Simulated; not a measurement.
## Infrared modes and screening in Li₂O₂ (P6_3/mmc)

Perturbation theory with PBEsol in a plane-wave code on the PBEsol cell, ground state and force constants on a 9×9×4 mesh. No spin polarisation and no zero-point or thermal motion.

The symmetry is P6_3/mmc (No. 194, hexagonal); a = 3.123 Å, c = 7.565 Å in the conventional setting, 7.99 Å³ an atom. Around Li lie 6 O at 2.13 Å; around Li lie 6 O at 1.96 Å; around O lie 1 O at 1.52 Å and 6 Li at 1.96–2.13 Å.

```cif
data_structure
_symmetry_space_group_name_H-M 'P6_3/mmc'
_symmetry_Int_Tables_number 194
_cell_length_a 3.1233
_cell_length_b 3.1233
_cell_length_c 7.5652
_cell_angle_alpha 90.000
_cell_angle_beta 90.000
_cell_angle_gamma 120.000
_cell_volume 63.91
loop_
_atom_site_label
_atom_site_type_symbol
_atom_site_symmetry_multiplicity
_atom_site_Wyckoff_symbol
_atom_site_fract_x
_atom_site_fract_y
_atom_site_fract_z
_atom_site_occupancy
Li1 Li 2 a 0.00000 0.00000 0.00000 1
Li2 Li 2 c 0.33333 0.66667 0.25000 1
O1 O 4 f 0.33333 0.66667 0.64933 1
```

Optical modes without the longitudinal term:

| ω (cm⁻¹) | degeneracy | IR intensity, summed over the level ((D/Å)²/amu) |
| --- | --- | --- |
| 130 | 2 | 0.00 |
| 187 | 2 | 0.00 |
| 259 | 1 | 0.00 |
| 268 | 2 | 0.00 |
| 269 | 1 | 18.50 |
| 311 | 2 | 20.83 |
| 341 | 2 | 0.00 |
| 480 | 1 | 0.00 |
| 505 | 1 | 0.00 |
| 510 | 2 | 21.84 |
| 510 | 2 | 0.00 |
| 519 | 1 | 0.48 |
| 790 | 1 | 0.00 |
| 824 | 1 | 0.00 |

The zone-centre optical frequencies run from 130 to 824 cm⁻¹, none imaginary (the rest of the zone wasn't tested). The long-range field leaves the highest mode where it is. Of the real levels 4 are infrared active, the strongest at 510 cm⁻¹.

ε∞: 2.78 along x and y, 3.93 along z. With the ions relaxed, ε⁰ is 7.8 along x and y, 12.5 along z. Born charges, averaged over directions: Li +0.93 to +1.13, O -1.03 e.

For comparison, on the r2SCAN cell the mean ε∞ is 2.88 with r2SCAN (ground state on 9×9×4; least gap 2.83 eV), 3.11 with PBE (ground state on 9×9×4; least gap 2.23 eV).

Time and hardware: 8 timed runs behind this took 1.8 to 63 s of wall time each (median 13 s), on 4 threads of Intel Xeon Platinum 8488C (Sapphire Rapids). For example: PBE band structure (8 atoms), 1.8 s; r2SCAN single point (8 atoms), 3 s; PBEsol relaxation (8 atoms), 10 s; PBE relaxation (8 atoms), 11 s; r2SCAN relaxation (8 atoms), 16 s; PBEsol phonon run, 50 s. Launch command: `dft run input.yaml --threads 4 --pin off --max-ram 7372MiB --backend cpu --events-out ev --progress --plain --runs-dir out`. This isn't a like-for-like benchmark. The hosts were shared, so the times are rough. The program was a development build.
